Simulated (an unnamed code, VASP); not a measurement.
# Cross-check of GaN between VASP and the unnamed code

Aim: how closely do two programs agree when they are given the same cell, functional and k mesh? The cell is taken from a series of runs on this material, whose earlier steps may have relaxed, scaled, displaced or heated it; both programs get it as it stands.

Main program and level: unnamed code; plane waves, with VASP 6.6.1 beside it; r2SCAN, spin-orbit coupling.

**1. Set-up**

Symmetry: I-4m2, No. 119, tetragonal system. Conventional cell: a = 3.244 Å, b = 3.244 Å, c = 4.399 Å, α = 90.00°, β = 90.00°, γ = 90.00°. Ga has 4 N at 1.96 Å nearest. Nearest to N lie 4 Ga at 1.96 Å. Farther neighbours and most contacts between anions are not listed.

**2. VASP: single point, r2SCAN, spin-orbit coupling**

A single point takes one fixed geometry, so differences don't come from the geometry; what else differs is listed under the comparison.

Lines of VASP's logs that name or quote its potential files are left out.

Contents of INCAR:

```
SYSTEM = GaN
PREC = Accurate
ENCUT = 660
EDIFF = 1E-06
NELM = 200
ISMEAR = 0
SIGMA = 0.02
LREAL = .FALSE.
ALGO = Normal
METAGGA = R2SCAN
LASPH = .TRUE.
LNONCOLLINEAR = .TRUE.
MAGMOM = 0 0 0 0 0 0
NBANDS = 30
GGA_COMPAT = .FALSE.
LSORBIT = .TRUE.
LORBIT = 11
LWAVE = .FALSE.
LCHARG = .FALSE.
ISIF = 2
EFERMI = MIDGAP
LMIXTAU = .TRUE.
```

Contents of POSCAR:

```
GaN
1.0
    0.0000000000      2.2938557515      2.1993263024
    2.2938557515      0.0000000000      2.1993263024
    2.2938557515      2.2938557515      0.0000000000
Ga N
1 1
Direct
    0.0000000000      0.0000000000      0.0000000000
    0.2500000000      0.2500000000      0.2500000000
```

Contents of KPOINTS:

```
Automatic mesh
0
Gamma
8 8 8
0 0 0
```

Potentials, in the order of the species: Ga_d and N (PBE family, release 64).

The run is started by

```bash
$ mpirun -np 1 vasp_ncl
```

Numbers of over 12 decimals in the logs are rounded to 6 here.

The log of the run:

```text
[banner, memory and clock lines left out]
running    1 mpi-ranks, on    1 nodes
 distrk:  each k-point on    1 cores,    1 groups
 distr:  one band on    1 cores,    1 groups

 POSCAR found type information on POSCAR GaN
 POSCAR found :  2 types and       2 ions
|                                                                             |
|               ----> ADVICE to this user running VASP <----                  |
|                                                                             |
|     You enforced a specific xc type in the INCAR file but a different       |
|     [... a line on the potential file left out ...]
|     I HOPE YOU KNOW WHAT YOU ARE DOING!                                     |
|                                                                             |

 LDA part: xc-table for (None), standard interpolation
 POSCAR, INCAR and KPOINTS ok, starting setup
 FFT: planning ... GRIDC
 FFT: planning ... GRID_SOFT
 FFT: planning ... GRID
 WAVECAR not read
 entering main loop
       N       E                     dE             d eps       ncg     rms          rms(c)
DAV:   1     0.150978545888E+03    0.15098E+03   -0.99752E+03  6286   0.258E+03
DAV:   2    -0.346766302620E+01   -0.15445E+03   -0.14185E+03  5346   0.563E+02
DAV:   3    -0.259285587898E+02   -0.22461E+02   -0.22006E+02  6064   0.153E+02
DAV:   4    -0.267766495677E+02   -0.84809E+00   -0.84586E+00  5908   0.325E+01
DAV:   5    -0.267935892369E+02   -0.16940E-01   -0.16938E-01  6350   0.462E+00    0.712E+00
DAV:   6    -0.215267522809E+02    0.52668E+01   -0.26326E+00  8454   0.453E+01    0.240E+00
DAV:   7    -0.219193661323E+02   -0.39261E+00   -0.85724E-01  6710   0.109E+01    0.190E+00
DAV:   8    -0.217877812153E+02    0.13158E+00   -0.25848E-01  6354   0.718E+00    0.142E+00
DAV:   9    -0.217795579431E+02    0.82233E-02   -0.15167E-01  5270   0.521E+00    0.760E-01
DAV:  10    -0.218912714255E+02   -0.11171E+00   -0.60003E-02  5946   0.364E+00    0.281E-01
DAV:  11    -0.218960062797E+02   -0.47349E-02   -0.34591E-03  6216   0.638E-01    0.270E-01
DAV:  12    -0.218945470382E+02    0.14592E-02   -0.22702E-04  5626   0.221E-01    0.195E-01
DAV:  13    -0.218906682241E+02    0.38788E-02   -0.16900E-03  5796   0.477E-01    0.205E-01
DAV:  14    -0.218906569704E+02    0.11254E-04   -0.16078E-04  5926   0.140E-01    0.161E-01
DAV:  15    -0.218906547456E+02    0.22248E-05   -0.49762E-06  6912   0.256E-02    0.147E-01
DAV:  16    -0.218906276718E+02    0.27074E-04   -0.17989E-05  7070   0.873E-02    0.497E-02
DAV:  17    -0.218906193163E+02    0.83556E-05   -0.18039E-05  6274   0.669E-02    0.892E-03
DAV:  18    -0.218906262170E+02   -0.69008E-05   -0.44240E-06  5630   0.218E-02    0.383E-03
DAV:  19    -0.218906320946E+02   -0.58776E-05   -0.88387E-07  4860   0.208E-02    0.242E-03
DAV:  20    -0.218906321788E+02   -0.84257E-07   -0.33251E-07  3742   0.662E-03
   1 F= -.21890632E+02 E0= -.21890632E+02  d E =0.000000E+00  mag=     0.0000    -0.0000    -0.0000
```

Hardware: 1 MPI rank of Intel Xeon Platinum 8488C (Sapphire Rapids), shared host.

Parts of OUTCAR (step 2):

```text
ion  position               nearest neighbor table
   1  0.000  0.000  0.000-   2 1.96   2 1.96   2 1.96   2 1.96
   2  0.250  0.250  0.250-   1 1.96   1 1.96   1 1.96   1 1.96

  LATTYP: Found a body centered tetragonal cell.
 ALAT       =     3.2440019139
 C/A-ratio  =     1.3559340350

 Subroutine GETGRP returns: Found  8 space group operations
 (whereof  8 operations were pure point group operations)

The static configuration has the point symmetry D_2d.

 Found     87 irreducible k-points:

   k-points           NKPTS =     87   k-points in BZ     NKDIM =     87   number of bands    NBANDS=     30

   dimension x,y,z NGX =    28 NGY =   28 NGZ =   28
   dimension x,y,z NGXF=    56 NGYF=   56 NGZF=   56

   ENCUT  =  660.0 eV  48.51 Ry    6.96 a.u.   6.66  6.66  6.80*2*pi/ulx,y,z

   NELECT =      18.0000    total number of electrons

 k-points in reciprocal lattice and weights: Automatic mesh
   0.00000000  0.00000000  0.00000000       0.002
   0.12500000  0.00000000  0.00000000       0.008
  -0.12500000 -0.00000000  0.00000000       0.008
   0.25000000  0.00000000  0.00000000       0.008
  -0.25000000 -0.00000000  0.00000000       0.008
   0.37500000  0.00000000  0.00000000       0.008
  -0.37500000  0.00000000  0.00000000       0.008
   0.50000000  0.00000000  0.00000000       0.008
   0.12500000  0.12500000  0.00000000       0.004
[...]
-0.37500000  0.12500000  0.50000000       0.008
  -0.25000000  0.25000000  0.50000000       0.004

 average (electrostatic) potential at core
       1 -68.4428       2 -65.0989

 E-fermi :   5.9763

 k-point     1 :       0.0000    0.0000    0.0000
  band No.  band energies     occupation
    ...
     14       4.8315      1.00000
     15       4.8398      1.00000
     16       4.8398      1.00000
     17       5.0163      1.00000
     18       5.0163      1.00000
     19       6.9363      0.00000
     20       6.9363      0.00000
     21      15.6040      0.00000
     22      15.6040      0.00000
     23      15.9169      0.00000
    ...

 k-point     2 :       0.1250    0.0000    0.0000
  band No.  band energies     occupation
    ...
     14       3.3613      1.00000
     15       4.6549      1.00000
     16       4.6589      1.00000
     17       4.8077      1.00000
     18       4.8116      1.00000
     19       8.1039      0.00000
     20       8.1045      0.00000
     21      15.0327      0.00000
     22      15.0927      0.00000
     23      15.9738      0.00000
    ...

 k-point     3 :      -0.1250   -0.0000    0.0000
  band No.  band energies     occupation
    ...
     14       3.3613      1.00000
     15       4.6549      1.00000
     16       4.6589      1.00000
     17       4.8077      1.00000
     18       4.8116      1.00000
     19       8.1039      0.00000
     20       8.1045      0.00000
     21      15.0327      0.00000
     22      15.0927      0.00000
     23      15.9738      0.00000
    ...

  Total       -0.5879028     -0.5879028      0.1387249      0.0000000      0.0000000      0.0000000
  in kB      -40.6971711    -40.6971711      9.6031369      0.0000000      0.0000000      0.0000000
  external PRESSURE =     -23.9304018 kB  Pullay stress =       0.0000000 kB

  energy-cutoff  :      660.00
  volume of cell :       23.14
      direct lattice vectors                 reciprocal lattice vectors
     0.000000000  2.293855752  2.199326302    -0.217973602  0.217973602  0.227342345
     2.293855752  0.000000000  2.199326302     0.217973602 -0.217973602  0.227342345
     2.293855752  2.293855752  0.000000000     0.217973602  0.217973602 -0.227342345

 POSITION                                       TOTAL-FORCE (eV/Angst)
 -----------------------------------------------------------------------------------
      0.00000      0.00000      0.00000        -0.000000     -0.000000     -0.000000
      1.14693      1.14693      1.09966         0.000000      0.000000      0.000000
 -----------------------------------------------------------------------------------
    total drift:                               -0.000000     -0.000000     -0.000005

  FREE ENERGIE OF THE ION-ELECTRON SYSTEM (eV)
  ---------------------------------------------------
  free  energy   TOTEN  =       -21.8906321788 eV

  energy  without entropy=      -21.8906321788  energy(sigma->0) =      -21.89063218

 Spin-Orbit-Coupling matrix elements
 Ion:    1  E_soc:     -0.0101662
 Ion:    2  E_soc:     -0.0000920

 total charge
# of ion       s       p       d       tot
------------------------------------------
    1        0.754   0.864  10.182  11.800
    2        1.229   2.526   0.000   3.755
--------------------------------------------------
tot          1.983   3.389  10.182  15.555

 magnetization (x)
# of ion       s       p       d       tot
------------------------------------------
    1        0.000   0.000   0.000   0.000
    2       -0.000   0.000   0.000   0.000
--------------------------------------------------
tot         -0.000   0.000   0.000   0.000

 magnetization (y)
# of ion       s       p       d       tot
------------------------------------------
    1        0.000   0.000  -0.000  -0.000
    2        0.000   0.000   0.000   0.000
--------------------------------------------------
tot          0.000   0.000  -0.000  -0.000

 magnetization (z)
# of ion       s       p       d       tot
------------------------------------------
    1        0.000   0.000   0.000   0.000
    2       -0.000   0.000   0.000   0.000
--------------------------------------------------
tot         -0.000   0.000   0.000   0.000

[... 3 further parts left out ...]
```

The run ends at a pressure of -2.39 GPa.

**3. The unnamed code: single point, r2SCAN, spin-orbit coupling**

The unnamed code runs on its PAW fully relativistic soft_1 files.

The same cell, functional, mesh and smearing now go to the unnamed code.

Contents of input.yaml:

```yaml
crystal:
  lattice:
    - [0.0, 2.2938557515, 2.1993263024]
    - [2.2938557515, 0.0, 2.1993263024]
    - [2.2938557515, 2.2938557515, 0.0]
  atoms:
    - { symbol: Ga, position: [0.0, 0.0, 0.0] }
    - { symbol: "N", position: [0.25, 0.25, 0.25] }
kpoints:
  mp_grid: { grid: [8, 8, 8] }
hamiltonian:
  xc: r2scan
  pseudopotentials: { kind: paw_fr, paw: { folder: soft_1 } }
scf:
  occupations: { method: gaussian, width: 0.02 }
output:
  forces: true
  stress: true
  eigenvalues: true
basis:
  ecutwfc: 600.0
magnetization:
  noncollinear: true
  spin_orbit: true
```

The run is started by

```bash
$ dft run input.yaml --threads 4 --pin off --max-ram 9216MiB --backend cpu --events-out ev --progress --plain --runs-dir out
```

The log of the run:

```text
Engine: dft, x86_64-unknown-linux-gnu
Pseudopotentials: kind: paw_fr
Pseudopotential: Ga, paw, valence charge 13, recommended cutoff 500 eV (meta_gga), soft_1/Ga.paw
Pseudopotential: N, paw, valence charge 5, recommended cutoff 500 eV (meta_gga), soft_1/N.paw
Functional definition: r2SCAN
  parameter k0 = 0.174
  parameter k1 = 0.065
  parameter a1 = 4.9479
  exchange = r2scan_x(k0 = k0, k1 = k1, a1 = a1)
  correlation = r2scan_c
non-collinear run that drives no moment, with spin-orbit: no starting moment large enough to seed its density (crystal.atoms[].spin), no starting occupations that ask for one, no magnetisation constraint and no magnetic field, so the semilocal B_xc is pinned to zero
Crystal: 2 atoms, lattice volume = 23.145 Å³
Basis set: ecut = 600 eV, 773 PW (Γ), exchange–correlation on 108×108×108 points (64 copies of the dense FFT grid, shifted against one another)
Bands: 26, of which v1, the nominal top of the filled ones, is band 18 counted from 1 (17 counted from 0)
Symmetry: 8 space group operations + 8 with time reversal
Magnetic group: BNS 119.316 (UNI 976), of the structure as read, at distance tolerance 2.8e-5 Å
k-points: 59 of 512 (time reversal used)
Projection manifold: j_resolved (fully-relativistic pseudo-atomic orbitals)
Non-local potential: Ga, projectors of the file, resolved by j, l = 0: 2, l = 1: 4, l = 2: 6, l = 3: 2
Non-local potential: N, projectors of the file, resolved by j, l = 0: 2, l = 1: 4, l = 2: 2
PAW form: soft (Blöchl's): semilocal exchange-correlation on the pseudo side does not see the compensation charge
PAW frozen core: Ga, regenerated for the run's functional (the file was generated under x = pbe(κ = 0.804, μ = 0.219515), c = pbe(β = 0.066725))
PAW frozen core: N, regenerated for the run's functional (the file was generated under x = pbe(κ = 0.804, μ = 0.219515), c = pbe(β = 0.066725))
PAW one-centre angular grid: Ga, 590 points (default); XC on 224 Gauss nodes
PAW one-centre angular grid: N, 302 points (default); XC on 160 Gauss nodes
Initial density: superposition of atomic densities (chi_scale 0.1, normalization cell, long waves kept (reshape's long-wave potential 0.00 eV rms))
Initial wavefunctions: pseudopotential atomic-orbital guess
Functional: x = r2scan, c = r2scan; τ floored in thin density (d = 2e-4 eV/Å³)
SCF iter   1: F=—  HF=-4174.330928 eV  |F-HF|=—  |Δ(HF+E_count)|=         —  Δρ=1.14e-1  dr2=2.39e0  dr2_τ=6.72e-2  dr2_m=0.00e0 (ungated)  ethr=3.10e-3  |M|=0.00e0 ∫|m|=0.00e0 μB  |m|>n=0.0e0 m-floor=0.0e0 τ_xc=0.0e0  β_m=0.30  ⟨swp⟩=6.5  Hψ=8204  notcnv=0
preconditioner: auto → none  [insulator: Δε(μ)=2.499 eV  Ē_g=20.106 eV  σ=0.020 eV  W_gap=1.00  n_scr=8 (ndim 8)  ℏωp=32.7 eV  f_vac=0.000  D(μ)=0.00/eV (n_scr^D=0)  ε∞_Penn≈3.7]
SCF iter   2: F=—  HF=-4173.847559 eV  |F-HF|=—  |Δ(HF+E_count)|=   4.83e-1  Δρ=6.02e-2  dr2=3.98e-1  dr2_τ=7.68e-3  dr2_m=0.00e0 (ungated)  ethr=3.10e-3  |M|=0.00e0 ∫|m|=0.00e0 μB  |m|>n=0.0e0 m-floor=0.0e0 τ_xc=0.0e0  β_m=0.39  ⟨swp⟩=2.1  Hψ=3311  notcnv=0  defer=226
SCF iter   3: F=—  HF=-4173.869332 eV  |F-HF|=—  |Δ(HF+E_count)|=   2.18e-2  Δρ=2.53e-2  dr2=6.26e-2  dr2_τ=1.26e-3  dr2_m=0.00e0 (ungated)  ethr=2.21e-3  |M|=0.00e0 ∫|m|=0.00e0 μB  |m|>n=0.0e0 m-floor=0.0e0 τ_xc=0.0e0  β_m=0.53  ⟨swp⟩=3.0  Hψ=2564  notcnv=0  defer=226
SCF iter   4: F=—  HF=-4173.870586 eV  |F-HF|=—  |Δ(HF+E_count)|=   1.25e-3  Δρ=4.81e-3  dr2=3.37e-3  dr2_τ=6.80e-5  dr2_m=0.00e0 (ungated)  ethr=3.48e-4  |M|=0.00e0 ∫|m|=0.00e0 μB  |m|>n=0.0e0 m-floor=0.0e0 τ_xc=0.0e0  β_m=0.48  ⟨swp⟩=2.8  Hψ=2484  notcnv=0  defer=226
SCF iter   5: F=—  HF=-4173.869433 eV  |F-HF|=—  |Δ(HF+E_count)|=   1.15e-3  Δρ=9.95e-4  dr2=1.45e-4  dr2_τ=3.72e-6  dr2_m=0.00e0 (ungated)  ethr=1.87e-5  |M|=0.00e0 ∫|m|=0.00e0 μB  |m|>n=0.0e0 m-floor=0.0e0 τ_xc=0.0e0  β_m=0.73  ⟨swp⟩=2.0  Hψ=2502  notcnv=0  defer=226
SCF iter   6: F=—  HF=-4173.869433 eV  |F-HF|=—  |Δ(HF+E_count)|=   8.19e-8  Δρ=2.37e-4  dr2=1.14e-5  dr2_τ=1.78e-7  dr2_m=0.00e0 (ungated)  ethr=8.05e-7  |M|=0.00e0 ∫|m|=0.00e0 μB  |m|>n=0.0e0 m-floor=0.0e0 τ_xc=0.0e0  β_m=0.83  ⟨swp⟩=2.0  Hψ=1831  notcnv=0  defer=226
SCF iter   7: F=—  HF=-4173.869432 eV  |F-HF|=—  |Δ(HF+E_count)|=   1.17e-6  Δρ=3.23e-5  dr2=1.63e-7  dr2_τ=8.77e-10  dr2_m=0.00e0 (ungated)  ethr=6.34e-8  |M|=0.00e0 ∫|m|=0.00e0 μB  |m|>n=0.0e0 m-floor=0.0e0 τ_xc=0.0e0  β_m=0.90  ⟨swp⟩=2.1  Hψ=2305  notcnv=0  defer=226
SCF iter   8: F=-4173.869432 eV  HF=-4173.869432 eV  |F-HF|=1.05e-9  |Δ(HF+E_count)|=   1.00e-8  Δρ=3.41e-6  dr2=2.02e-9  dr2_τ=1.28e-11  dr2_m=0.00e0 (ungated)  ethr=5.56e-10  |M|=0.00e0 ∫|m|=0.00e0 μB  |m|>n=0.0e0 m-floor=0.0e0 τ_xc=0.0e0  ⟨swp⟩=8.8  Hψ=7358  notcnv=0
SCF 1 converged in 8 iterations: F = -4173.869432 eV  dr2 = 2.02e-9
  greatest PAW one-centre occupation: 0.994 electrons in one spin orbital (limit 2), on the Ga atom at site 0 (counted from 0), in its partial waves of l = 2
SCF converged after 8 iterations
Magnetization: |M| = 0.0000 μB,  M = (+0.0000, +0.0000, +0.0000) μB
Absolute magnetization: 0.0000 μB (∫|m|)
  site 0: m = (+0.0000, +0.0000, +0.0000) μB, |m| = 0.0000 μB  (R = 0.81 Å)
  site 1: m = (+0.0000, +0.0000, +0.0000) μB, |m| = 0.0000 μB  (R = 0.81 Å)
Free energy (F): -4173.869432 eV
Harris-Foulkes:  -4173.869432 eV  (|F-HF|=1.05e-9)
Internal energy: -4173.869432 eV  (E = F + TS)
E sigma→0 (E₀):  -4173.869432 eV
Fermi energy:    10.277045 eV
--- Per-component energies (eV) ---
  E_band       = -19.324655
  E_kinetic    = 239.672851
  E_local      = -1425.355292  (includes V_loc(G=0)·N_el)
  E_nonlocal   = -52.713368
  E_hartree    = 901.854706
  E_xc         = -115.573529
  E_vxc        = -139.641423  (∫ρ·V_xc dr)
  E_paw        = -2139.256574  (= ΣΔE_a)
  E_vpaw       = -452.622783  (= ΣTr[D̂ρ^β])
  E_aug_tail   = 0.000005  (compensation charges beyond the density's cutoff)
  E_vtau       = 7.626683  (kinetic-family band-sum trace: ∫τ·v_τ [+ j·A + Jᵃ·Aᵃ] dr)
  E_ewald      = -1581.829909
  E_core_change = -0.668324  (= ΣΔE_core)
  E_smearing   = -0.000000  (= −TS)
  E_closure    = -0.000000  (closes the sum)
  Σ components = -4173.869432   (vs F -4173.869432, Δ=0.00e0)
--- Forces (eV/Å), atoms counted from 1 ---
  atom   1  Ga    -0.00000000     0.00000000     0.00000000
  atom   2  N     -0.00000000    -0.00000000    -0.00000000
  max |Σ_I F_I| component: 1.80e-16 eV/Å
--- Stress (GPa, compression-positive) ---
       -5.086773       0.000000       0.000000
       -0.000000      -5.086773       0.000000
        0.000000       0.000000       0.000052
  P = ⅓ Tr σ = -3.3912 GPa (-33.912 kbar)
--- Band table (eV; the first three rows and the last of 59) ---
  k-point 0: bands = [... 14 lower, 9.1360, 9.1360, 9.3125, 9.3125, 11.2416, 11.2416, 19.9304, 19.9304, ... 4 higher]
  k-point 1: bands = [... 14 lower, 8.9507, 8.9546, 9.1039, 9.1076, 12.4099, 12.4105, 19.3530, 19.4108, ... 4 higher]
  k-point 2: bands = [... 14 lower, 8.5526, 8.5578, 8.7721, 8.7780, 13.6661, 13.6675, 18.5423, 18.5735, ... 4 higher]
  k-point 58: bands = [... 14 lower, 6.2207, 6.2207, 6.2636, 6.2636, 12.7936, 12.7936, 15.9189, 15.9189, ... 4 higher]
```

Run time: 13 s. Hardware: 4 threads of Intel Xeon at 2.50GHz (Skylake/Cascade Lake), shared host; peak memory 0.61 GiB.

In the SCF lines HF is the Harris–Foulkes energy and dr2 the Hartree energy of the density residual, in eV; the loop may stop once dr2 is under the threshold and the program's other checks hold. Hψ counts applications of the Hamiltonian.

The run ends at a pressure of -3.39 GPa.

**4. Side by side**

Known differences besides the potentials themselves: spin-orbit coupling enters by fully relativistic files in the unnamed code and inside the spheres in VASP; VASP keeps PBE cores, the unnamed code makes them for the functional; the cutoff is 600 eV in the unnamed code and 660 eV in VASP. Total energies have different zeros and are not compared.

Both answers:

| quantity | unnamed code | VASP | difference |
| --- | --- | --- | --- |
| pressure (GPa) | -3.39 | -2.39 | -1.00 |
| gap on the k mesh (eV) | 1.929 | 1.920 | +0.009 |

A gap on the mesh is an upper bound, since the band edges may lie between its points.

**5. What came out**

```json
{
 "difference in gap on the k mesh (single point, r2SCAN, spin-orbit coupling)": "0.0091 eV",
 "difference in pressure (single point, r2SCAN, spin-orbit coupling)": "-1.00 GPa"
}
```

In words: The difference in pressure is -1.00 GPa (single point, r2SCAN, spin-orbit coupling), at about the 1 GPa picked in this series as the mark of a large difference. Such differences can come from data sets, numerical settings and the points named under the comparisons, not from the functional's error against experiment.

[Lines on the potential files, build, host, timing and source positions are cut from VASP's logs without a mark.]

[Logs are printed without paths, hosts, clocks, repeated set-up lines and the standing remarks that a program may print on its own settings, such as how far it seeks lower states.]

[Hosts, paths, dates, database ids (printed as entryN), source tags and the programs' standing remarks are cut or masked in the printed files.]

[VASP runs that did not converge can be left out without a line of their own.]
